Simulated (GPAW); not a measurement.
# TaC (Fm-3m) in GPAW: convergence with plane-wave cutoff (eV)

Aim: find how far plane-wave cutoff (eV) must go before the results for TaC settle, at PBE. This setting moves, with any that are tied to it; all else stays.

All numbers are computed with GPAW 26.7.0; they aren't measurements. Logs are shortened: lines on timing, memory, paths and dates and some standing lists are left out, and cuts for length are marked. The log counts tension as positive stress, the text compression.

## (1) The crystal as given

The structure is cubic, space group Fm-3m (No. 225). The conventional cell has a = 4.446 Å, b = 4.446 Å, c = 4.446 Å, α = 90.00°, β = 90.00°, γ = 90.00°. Ta (site symmetry m-3m) is surrounded by 6 C at 2.22 Å. Around C (site symmetry m-3m) lie 6 Ta at 2.22 Å.

## (2) With plane-wave cutoff (eV) 300

Contents of run.py:

```python
from ase.dft.bandgap import bandgap
from ase.io import read, write
from ase.units import GPa
from gpaw import GPAW, PW

atoms = read('POSCAR')

calc = GPAW(mode=PW(300),
            xc='PBE',
            kpts={'size': (10, 10, 10), 'gamma': True},
            occupations={'name': 'fermi-dirac', 'width': 0.05},
            nbands=19,
            convergence={'density': 1e-05, 'energy': 1e-05},
            maxiter=100,
            txt='gpaw.txt')
atoms.calc = calc
energy = atoms.get_potential_energy()
forces = atoms.get_forces()
stress = atoms.get_stress()
calc.write('gs.gpw')
write('result.traj', atoms)
print(f'Energy: {energy:.6f} eV')
print('Forces (eV/A):')
print(forces.round(4))
print('Stress (GPa):', (stress / GPa).round(3))
print('Fermi level:', round(calc.get_fermi_level(), 4), 'eV')
print(f'Gap: {bandgap(calc)[0]:.4f} eV, direct: {bandgap(calc, direct=True)[0]:.4f} eV')
```

Contents of POSCAR:

```
TaC
1.0
    0.0000000000      2.2230000000      2.2230000000
    2.2230000000      0.0000000000      2.2230000000
    2.2230000000      2.2230000000      0.0000000000
Ta C
1 1
Direct
    0.0000000000      0.0000000000      0.0000000000
    0.5000000000      0.5000000000      0.5000000000
```

Potentials or basis: GPAW PAW data sets (gpaw-data 1.2.1), pw.

On the command line:

```sh
$ OMP_NUM_THREADS=1 python run.py
```

gpaw.txt:

```text
__  _  _
 | _ |_)|_||  |
 |__||  | ||/\| - 26.7.0

Input parameters:
  mode=PW(ecut=300.0),
  convergence={'density': 1e-05, 'energy': 1e-05},
  kpts=MonkhorstPack(size=(10, 10, 10), gamma=True),
  maxiter=100,
  nbands=19,
  occupations=Occupations(name='fermi-dirac', width=0.05),
  xc=XC(name='PBE')

Diagonalizing LCAO Hamiltonian
Converting LCAO to pw mode

              C

       Ta

Atoms  # Å, Bohr magnetons
|   | symbol |        x |        y |        z |    initial magnetic moments |
|---|--------|----------|----------|----------|-----------------------------|
| 0 |     Ta | 0.000000 | 0.000000 | 0.000000 | ( 0.0000,  0.0000,  0.0000) |
| 1 |      C | 2.223000 | 2.223000 | 2.223000 | ( 0.0000,  0.0000,  0.0000) |

Unit cell  # Å
| periodic |        x |        y |        z |  lengths |    angles |
|----------|----------|----------|----------|----------|-----------|
|      yes | 0.000000 | 2.223000 | 2.223000 | 3.143797 | 60.000000 |
|      yes | 2.223000 | 0.000000 | 2.223000 | 3.143797 | 60.000000 |
|      yes | 2.223000 | 2.223000 | 0.000000 | 3.143797 | 60.000000 |

Number of symmetries: 48
Symmetry operations  # r_c * U_cc + t_c -> r_c
|    | kind |            matrix            |
|----|------|------------------------------|
|  0 |  σ   |  1, 0, 0,  1, 0,-1,  1,-1, 0 |
|  1 |  C2  |  1, 0, 0,  1,-1, 0,  1, 0,-1 |
|  2 |  E   |  1, 0, 0,  0, 1, 0,  0, 0, 1 |
|  3 |  σ   |  1, 0, 0,  0, 0, 1,  0, 1, 0 |
|  4 |  C4  |  1, 0,-1,  1, 0, 0,  1,-1, 0 |
|  5 |  S6  |  1, 0,-1,  1,-1, 0,  1, 0, 0 |
|  6 |  σ   |  1, 0,-1,  0, 1,-1,  0, 0,-1 |
|  7 |  C3  |  1, 0,-1,  0, 0,-1,  0, 1,-1 |
|  8 |  S6  |  1,-1, 0,  1, 0, 0,  1, 0,-1 |
|  9 |  C4  |  1,-1, 0,  1, 0,-1,  1, 0, 0 |
| 10 |  C3  |  1,-1, 0,  0,-1, 1,  0,-1, 0 |
| 11 |  σ   |  1,-1, 0,  0,-1, 0,  0,-1, 1 |
| 12 |  σ   |  0, 1, 0,  1, 0, 0,  0, 0, 1 |
| 13 |  C4  |  0, 1, 0,  0, 1,-1, -1, 1, 0 |
| 14 |  C3  |  0, 1, 0,  0, 0, 1,  1, 0, 0 |
| 15 |  S6  |  0, 1, 0, -1, 1, 0,  0, 1,-1 |
| 16 |  C2  |  0, 1,-1,  1, 0,-1,  0, 0,-1 |
| 17 |  σ   |  0, 1,-1,  0, 1, 0, -1, 1, 0 |
| 18 |  S4  |  0, 1,-1,  0, 0,-1,  1, 0,-1 |
| 19 |  C4  |  0, 1,-1, -1, 1, 0,  0, 1, 0 |
| 20 |  C3  |  0, 0, 1,  1, 0, 0,  0, 1, 0 |
| 21 |  σ   |  0, 0, 1,  0, 1, 0,  1, 0, 0 |
| 22 |  S6  |  0, 0, 1,  0,-1, 1, -1, 0, 1 |
| 23 |  C4  |  0, 0, 1, -1, 0, 1,  0,-1, 1 |
| 24 |  S4  |  0, 0,-1,  1, 0,-1,  0, 1,-1 |
| 25 |  C3  |  0, 0,-1,  0, 1,-1,  1, 0,-1 |
| 26 |  C2  |  0, 0,-1,  0,-1, 0, -1, 0, 0 |
| 27 |  S6  |  0, 0,-1, -1, 0, 0,  0,-1, 0 |
| 28 |  S4  |  0,-1, 1,  1,-1, 0,  0,-1, 0 |
| 29 |  C4  |  0,-1, 1,  0, 0, 1, -1, 0, 1 |
| 30 |  C2  |  0,-1, 1,  0,-1, 0,  1,-1, 0 |
| 31 |  σ   |  0,-1, 1, -1, 0, 1,  0, 0, 1 |
| 32 |  C3  |  0,-1, 0,  1,-1, 0,  0,-1, 1 |
| 33 |  S6  |  0,-1, 0,  0, 0,-1, -1, 0, 0 |
| 34 |  S4  |  0,-1, 0,  0,-1, 1,  1,-1, 0 |
| 35 |  C2  |  0,-1, 0, -1, 0, 0,  0, 0,-1 |
| 36 |  C2  | -1, 1, 0,  0, 1, 0,  0, 1,-1 |
| 37 |  S6  | -1, 1, 0,  0, 1,-1,  0, 1, 0 |
| 38 |  S4  | -1, 1, 0, -1, 0, 1, -1, 0, 0 |
| 39 |  C3  | -1, 1, 0, -1, 0, 0, -1, 0, 1 |
| 40 |  S6  | -1, 0, 1,  0, 0, 1,  0,-1, 1 |
| 41 |  C2  | -1, 0, 1,  0,-1, 1,  0, 0, 1 |
| 42 |  C3  | -1, 0, 1, -1, 1, 0, -1, 0, 0 |
| 43 |  S4  | -1, 0, 1, -1, 0, 0, -1, 1, 0 |
| 44 |  C2  | -1, 0, 0,  0, 0,-1,  0,-1, 0 |
| 45 |  i   | -1, 0, 0,  0,-1, 0,  0, 0,-1 |
| 46 |  σ   | -1, 0, 0, -1, 1, 0, -1, 0, 1 |
| 47 |  C2  | -1, 0, 0, -1, 0, 1, -1, 1, 0 |

BZ-sampling:
  Number of BZ points: 1000
  Number of IBZ points: 47

  Monkhorst-Pack size: [10, 10, 10]
  Monkhorst-Pack shift: [0.05, 0.05, 0.05]

K-points  # in reciprocal-cell coordinates
|     |                                coordinates |     weight |
|-----|--------------------------------------------|------------|
|   0 | (  0.00000000,   0.00000000,   0.00000000) | 0.00100000 |
|   1 | (  0.10000000,   0.10000000,   0.00000000) | 0.00600000 |
|   2 | (  0.10000000,   0.10000000,   0.10000000) | 0.00800000 |
|   3 | (  0.20000000,   0.10000000,   0.10000000) | 0.01200000 |
|   4 | (  0.20000000,   0.20000000,   0.00000000) | 0.00600000 |
|   5 | (  0.20000000,   0.20000000,   0.10000000) | 0.02400000 |
|   6 | (  0.20000000,   0.20000000,   0.20000000) | 0.00800000 |
|   7 | (  0.30000000,   0.20000000,   0.10000000) | 0.02400000 |
|   8 | (  0.30000000,   0.20000000,   0.20000000) | 0.02400000 |
|   9 | (  0.30000000,   0.30000000,   0.00000000) | 0.00600000 |
| ... |                                            |            |
|  46 | (  0.50000000,   0.50000000,   0.50000000) | 0.00400000 |

Plane wave coefficients: 274
Cutoff: 300.0 eV

Spin-components: 1 (collinear spins)
Bands:           19
Projectors:      11
Spin-degeneracy: 2
Datatype:        complex128

Parallelization:
  kpt:    1
  domain: 1
  band:   1

Density:
  Valence electrons: 17.0
  Components: 1
  Grid points: [14 14 14]
  Charge: 0.0  # |e|

Potential:
  Grid points: [14 14 14]

species:
  Ta:
    name:    Tantalum
    Z:       73.0
    valence: 13
    core:    60
    charge:  0.0  # [|e|]
    compensation charges:
      type: gauss
      rc: 0.42  # [Å]
      lmax: 2
    cutoffs:
      filter: 2.36  # [Å]
      core: 3.45  # [Å]
    projectors
    | kind |    occ | energy [eV] | rcut [Å] |
    |------|--------|-------------|----------|
    |   5s |  2.000 |     -72.790 |    1.365 |
    |   6s |  2.000 |      -5.429 |    1.365 |
    |   5p |  6.000 |     -39.427 |    1.349 |
    |   6p |  0.000 |      -1.396 |    1.349 |
    |   5d |  3.000 |      -3.603 |    1.307 |
    |    d |        |      23.609 |    1.307 |

    Using partial waves for Ta as LCAO basis

  C:
    name:    Carbon
    Z:       6.0
    valence: 4
    core:    2
    charge:  0.0  # [|e|]
    compensation charges:
      type: gauss
      rc: 0.20  # [Å]
      lmax: 2
    cutoffs:
      filter: 1.14  # [Å]
      core: 1.14  # [Å]
    projectors
    | kind |    occ | energy [eV] | rcut [Å] |
    |------|--------|-------------|----------|
    |   2s |  2.000 |     -13.751 |    0.635 |
    |   2p |  2.000 |      -5.284 |    0.635 |
    |    s |        |      13.461 |    0.635 |
    |    p |        |      21.927 |    0.635 |
    |    d |        |       0.000 |    0.635 |

    Using partial waves for C as LCAO basis

Reference energy: -425200.069516  # eV

eigensolver:
  PPCG
  Converge bands: occupied
  niter=2

density mixing:
  MSR1-Mixer
  Pratt-step length: 0.05
  Maximum mixing coefficient: 0.75
  Old densities: 10
  SVD Regularization: 0.005
  Good broyden scale: 1.0
  Trust region scale: 1.0
  Backstep threshold: 4.0
  History deletion threshold: 6.0
  Fourier metric: weight=20.0, sigma=0.015

occupation numbers:
  Fermi-Dirac:
    width: 0.0500  # eV

poisson solver:
  ecut: 2400.0  # eV

xc functional:
  name: PBE with 2 nearest neighbor stencil

convergence criteria:
- Maximum integral of absolute [dens]ity change: 1e-05 electrons / valence electron
- Maximum [total energy] change in last 3 cyles: 1e-05 eV / valence electron
- Maximum integral of absolute [eigenst]ate change: 4e-08 eV^2 / valence electron
maximum number of iterations: 100

SCF iterations
|iter     | |      energy | eigst |  dens |
|---------|-|-------------|-------|-------|
|iter:   1| |  -21.397448 | -0.09 |       |
|iter:   2| |  -20.882218 | -2.86 | -0.87 |
|iter:   3| |  -19.588005 | -1.75 | -0.93 |
|iter:   4| |  -19.593093 | -3.43 | -1.70 |
|iter:   5| |  -19.599083 | -4.01 | -1.94 |
|iter:   6| |  -19.599036 | -5.82 | -3.09 |
|iter:   7| |  -19.599037c| -7.37 | -3.74 |
|iter:   8| |  -19.599037c| -7.92c| -4.29 |
|iter:   9| |  -19.599037c| -9.44c| -5.47c|

Converged in 9 steps
Energy contributions relative to reference atoms: (reference = -425200.069516)

Energy contributions:
  Kinetic:          18.813528
  Coulomb:         -19.192638
  Zero:             -0.077184
  External:          0.000000
  Xc:              -19.141551
  Entropy:          -0.002386
  Spinorbit:         0.000000
  ----------------------------
  Free energy:     -19.600230
  Extrapolated:    -19.599037

dipole moment: (-15.955356, -15.955356, -15.955356)  # |e|*Ang

Fermi level: 14.231
Eigenvalues  # (at kpt = [0.000, 0.000, 0.000])
| band index |      eig [eV] | occ [0-2] |
|------------|---------------|-----------|
|          0 |       -54.321 |     2.000 |
|        ... |               |           |
|          3 |       -20.796 |     2.000 |
|          4 |        -0.626 |     2.000 |
|          5 |        12.940 |     2.000 |
|          6 |        12.940 |     2.000 |
|          7 |        12.940 |     2.000 |
|          8 |        13.829 |     1.999 |
[... 8 lines left out ...]
|         17 |        38.251 |     0.000 |
|         18 |        40.867 |     0.000 |

No gap
No difference between direct/indirect transitions

Forces  # eV/Ang
|       x |        y |       z |
|---------|----------|---------|
| 0.00000 |  0.00000 | 0.00000 |  # Ta   0
| 0.00000 | -0.00000 | 0.00000 |  # C    1

Stress tensor  # eV/Ang^3
|        x |         y |         z |
|----------|-----------|-----------|
| 0.057984 |  0.000000 |  0.000000 |
| 0.000000 |  0.057984 | -0.000000 |
| 0.000000 | -0.000000 |  0.057984 |

# Writing to gs.gpw (mode='')
```

stdout:

```text
Energy: -19.599037 eV
Forces (eV/A):
[[ 0.  0.  0.]
 [ 0. -0.  0.]]
Stress (GPa): [ 9.29  9.29  9.29 -0.    0.    0.  ]
Fermi level: 14.2313 eV
Gap: 0.0000 eV, direct: 0.0000 eV
```

It took 6.1 s on 1 thread of Intel Xeon Platinum 8488C (Sapphire Rapids), shared host; peak memory 0.13 GiB.

Results:

```
Free energy            : -19.6002 eV
Pressure               : -9.3 GPa
Band gap on the k mesh : none (metal or under the smearing width)
```

## (3) With plane-wave cutoff (eV) 350

Edit run.py of step 2 so:

```diff
@@ -7,3 +7,3 @@
 
-calc = GPAW(mode=PW(300),
+calc = GPAW(mode=PW(350),
             xc='PBE',
```

POSCAR is that of step 2.

Potentials or basis: GPAW PAW data sets (gpaw-data 1.2.1), pw.

On the command line:

```sh
$ OMP_NUM_THREADS=1 python run.py
```

It took 6.3 s on 1 thread of Intel Xeon Platinum 8488C (Sapphire Rapids), shared host; peak memory 0.13 GiB.

What came out:

```yaml
Free_energy: -20.0104 eV
Pressure: -1.3 GPa
Band_gap_on_the_k_mesh: none (metal or under the smearing width)
```

## (4) With plane-wave cutoff (eV) 400

Edit run.py of step 3 so:

```diff
@@ -7,3 +7,3 @@
 
-calc = GPAW(mode=PW(350),
+calc = GPAW(mode=PW(400),
             xc='PBE',
```

POSCAR is that of step 3.

On the command line:

```sh
$ OMP_NUM_THREADS=1 python run.py
```

Run time: 7 s. Hardware: 1 thread of Intel Xeon Platinum 8488C (Sapphire Rapids), shared host; peak memory 0.14 GiB.

What came out:

- Free energy: -20.1906 eV
- Pressure: 3.7 GPa
- Band gap on the k mesh: none (metal or under the smearing width)

## (5) With plane-wave cutoff (eV) 500

Edit run.py of step 4 so:

```diff
@@ -7,3 +7,3 @@
 
-calc = GPAW(mode=PW(400),
+calc = GPAW(mode=PW(500),
             xc='PBE',
```

POSCAR is that of step 4.

On the command line:

```sh
$ OMP_NUM_THREADS=1 python run.py
```

Wall time 11 s (1 thread of Intel Xeon Platinum 8488C (Sapphire Rapids), shared host); peak memory 0.15 GiB.

Results:

| Property | Result |
| --- | --- |
| Free energy | -20.2736 eV |
| Pressure | 7.0 GPa |
| Band gap on the k mesh | none (metal or under the smearing width) |

## (6) With plane-wave cutoff (eV) 600

Edit run.py of step 5 so:

```diff
@@ -7,3 +7,3 @@
 
-calc = GPAW(mode=PW(500),
+calc = GPAW(mode=PW(600),
             xc='PBE',
```

POSCAR is that of step 5.

Potentials or basis: GPAW PAW data sets (gpaw-data 1.2.1), pw.

On the command line:

```sh
$ OMP_NUM_THREADS=1 python run.py
```

Run time: 12 s. Hardware: 1 thread of Intel Xeon Platinum 8488C (Sapphire Rapids), shared host; peak memory 0.15 GiB.

It converged, with:

```yaml
Free_energy: -20.2797 eV
Pressure: 7.4 GPa
Band_gap_on_the_k_mesh: none (metal or under the smearing width)
```

## (7) With plane-wave cutoff (eV) 700

Edit run.py of step 6 so:

```diff
@@ -7,3 +7,3 @@
 
-calc = GPAW(mode=PW(600),
+calc = GPAW(mode=PW(700),
             xc='PBE',
```

POSCAR is that of step 6.

On the command line:

```sh
$ OMP_NUM_THREADS=1 python run.py
```

Run time: 11 s. Hardware: 1 thread of Intel Xeon Platinum 8488C (Sapphire Rapids), shared host; peak memory 0.16 GiB.

Results (log left out):

```yaml
Free_energy: -20.2831 eV
Pressure: 7.3 GPa
Band_gap_on_the_k_mesh: none (metal or under the smearing width)
```

## (8) With plane-wave cutoff (eV) 800

Edit run.py of step 7 so:

```diff
@@ -7,3 +7,3 @@
 
-calc = GPAW(mode=PW(700),
+calc = GPAW(mode=PW(800),
             xc='PBE',
```

POSCAR is that of step 7.

On the command line:

```sh
$ OMP_NUM_THREADS=1 python run.py
```

Run time: 17 s. Hardware: 1 thread of Intel Xeon Platinum 8488C (Sapphire Rapids), shared host; peak memory 0.17 GiB.

The run converged. Its results:

* Free energy: -20.2886 eV
* Pressure: 7.3 GPa
* Band gap on the k mesh: none (metal or under the smearing width)

## (9) With plane-wave cutoff (eV) 1000

Edit run.py of step 8 so:

```diff
@@ -7,3 +7,3 @@
 
-calc = GPAW(mode=PW(800),
+calc = GPAW(mode=PW(1000),
             xc='PBE',
```

POSCAR is that of step 8.

Potentials or basis: GPAW PAW data sets (gpaw-data 1.2.1), pw.

On the command line:

```sh
$ OMP_NUM_THREADS=1 python run.py
```

It took 20 s on 1 thread of Intel Xeon Platinum 8488C (Sapphire Rapids), shared host; peak memory 0.19 GiB.

It converged, with:

```yaml
Free_energy: -20.2973 eV
Pressure: 7.3 GPa
Band_gap_on_the_k_mesh: none (metal or under the smearing width)
```

## (10) With plane-wave cutoff (eV) 1200

Edit run.py of step 9 so:

```diff
@@ -7,3 +7,3 @@
 
-calc = GPAW(mode=PW(1000),
+calc = GPAW(mode=PW(1200),
             xc='PBE',
```

POSCAR is that of step 9.

On the command line:

```sh
$ OMP_NUM_THREADS=1 python run.py
```

Wall time 31 s (1 thread of Intel Xeon Platinum 8488C (Sapphire Rapids), shared host); peak memory 0.21 GiB.

It converged, with:

```
Free energy            : -20.3004 eV
Pressure               : 7.4 GPa
Band gap on the k mesh : none (metal or under the smearing width)
```

## (11) The series at a glance

```
plane-wave cutoff (eV)  energy less the tightest run, at zero smearing (meV/atom)  pressure (GPa)  SCF cycles  CPU time (s)  peak memory (GiB)
                   300                                                     350.09           -9.29           9           6.1               0.13
                   350                                                     145.00           -1.29           9           6.3               0.13
                   400                                                      54.89            3.67           9             7               0.14
                   500                                                      13.42            7.02           9            11               0.15
                   600                                                      10.34            7.44           9            12               0.15
                   700                                                       8.65            7.32           9            11               0.16
                   800                                                       5.92            7.25           9            17               0.17
                  1000                                                       1.54            7.32           9            20               0.19
                  1200                                                       0.00            7.41           9            31               0.21
```

Against the tightest run, the pressure stays within 0.1 GPa from 1000 on. Not settled before the last step: the energy (to 1 meV/atom). The tightest run that finished is the yardstick and may itself not be fully converged.
